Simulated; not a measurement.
CaAl8Cu4: Electrostatic potentials at the Al nuclei

Cell: a Materials Project structure (computed, not necessarily an observed phase).

Space group I4/mmm (No. 139); a = 8.7658, c = 5.0988 Å.

| site | Wyckoff | site symmetry | x | y | z |
| --- | --- | --- | --- | --- | --- |
| Ca | 2a | 4/mmm | 0.0000 | 0.0000 | 0.0000 |
| Al2 | 8i | m2m. | 0.3484 | 0.0000 | 0.0000 |
| Al6 | 8j | m2m. | 0.2790 | 0.5000 | 0.0000 |
| Cu | 8f | ..2/m | 0.2500 | 0.2500 | 0.2500 |

One atom of each set is listed; the run and its k-mesh use a cell of 13 atoms with edges of 6.70, 6.70, 6.70 Å.

All values are calculated (DFT, r2SCAN, plane waves and PAW, scalar-relativistic, 500 eV cutoff, Γ-centred 8×8×8 k-points, Fermi–Dirac smearing 0.05 eV), not measured.

The potential at a nucleus is that of all electrons and the other nuclei. A higher potential binds the core electrons more strongly, so differences between sites of one element are the initial-state part of core-level shifts.

(1) Rank the Al sites by the potential at the nucleus, lowest first, and give each against the lowest.
A. Al6: 4 Cu at 2.55 Å, 6 Al at 2.74–2.78 Å, 2 Ca at 3.20 Å
B. Al2: 9 Al at 2.66–3.17 Å, 4 Cu at 2.68 Å, 1 Ca at 3.05 Å

Results:

(1) A (0.00 V), B (0.24 V).

Time and hardware: the run behind this (13 atoms in its input) took 55 s of wall time on one thread of AMD EPYC 9R45 (Zen 5). Command: `dft run input.yaml --threads 1 --pin off --max-ram 2560MiB --backend cpu --events-out ev --progress --plain --runs-dir out`. The host was shared, and the program was a development build.
